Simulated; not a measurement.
Rh:

```
CELL_PARAMETERS angstrom
2.73098 0.00000 0.00000
-1.36549 2.36510 0.00000
0.00000 0.00000 4.42849
ATOMIC_POSITIONS crystal
Rh 0.33333 0.66667 0.25000
Rh 0.66667 0.33333 0.75000
```

This isn't the form of Rh at room conditions, which is fcc.

Base run:

- Program: an electronic-structure code
- Functional: PBEsol
- Potentials or basis: all-electron LAPW, scalar-relativistic
- Cutoff: 270 eV
- Density cutoff: 1081 eV
- Basis error allowed: 0.001 eV/atom
- k mesh: 11 × 11 × 6
- Occupations: fermi-dirac, width 0.05 eV
- Spin: no spin polarisation

Its results: pressure -13.7 GPa.

Task: The run is repeated on the same cell with these changes: functional from PBEsol to r2SCAN. What comes out?

Result: Pressure -9.6 GPa.

Not every run made on this cell is shown here.

Time and hardware: of two timed runs behind this, the shorter took 7.9 s of wall time and the longer 22 s, on one thread of AMD EPYC 9R45 (Zen 5) or Arm Neoverse V1. Shared hosts; development build.
